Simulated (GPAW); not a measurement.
The system is Ru.

```
CELL_PARAMETERS angstrom
2.70580 0.00000 0.00000
-1.35290 2.34329 0.00000
0.00000 0.00000 4.28190
ATOMIC_POSITIONS crystal
Ru 0.66667 0.33333 0.75000
Ru 0.33333 0.66667 0.25000
```

- Program: GPAW 26.7.0
- Task: relaxation of cell and atoms
- Functional: PBEsol
- Dispersion: D4
- Potentials or basis: PAW data sets generated in the run's folder for this functional
- Cutoff: 600 eV
- Basis: pw
- k mesh: 11 × 11 × 6
- Occupations: fermi-dirac, width 0.05 eV
- Spin: no spin polarisation

At the start: pressure -10.2 GPa; volume 13.57 Å³/atom.

**Question.** Where does the relaxation end?

**Answer.** Over 5 steps the energy falls by 13.1 meV/atom and the volume is 13.16 Å³/atom (-3.1 %); space group P6_3/mmc (No. 194, to 0.05 Å).

Step by step:
| step | energy change (eV) | largest force (eV/Å) | pressure (GPa) | volume (Å³) |
| --- | --- | --- | --- | --- |
| 1 | 0.0000 | 0.0000 | -10.24 | 27.15 |
| 2 | -0.0221 | 0.0000 | -4.32 | 26.65 |
| 3 | -0.0261 | 0.0000 | 0.20 | 26.30 |
| 4 | -0.0261 | 0.0000 | 0.00 | 26.32 |
| 5 | -0.0261 | 0.0000 | -0.03 | 26.32 |

Final structure:
```xyz
2
Lattice="2.6777 0.0000 0.0000 -1.3389 2.3190 0.0000 0.0000 0.0000 4.2383" Properties=species:S:1:pos:R:3 pbc="T T T"
Ru    1.3389    0.7730    3.1787
Ru    0.0000    1.5460    1.0596
```

Caveat: the real-space grid changes only in steps as the cell moves; pairwise dispersion overbinds metals, which lowers pressure and volume.

Time and hardware: the PBEsol+D4 cell relaxation behind this (2 atoms in its input) took 2.5 min (wall time) on one thread of Arm Neoverse V1. The host was shared with other jobs.
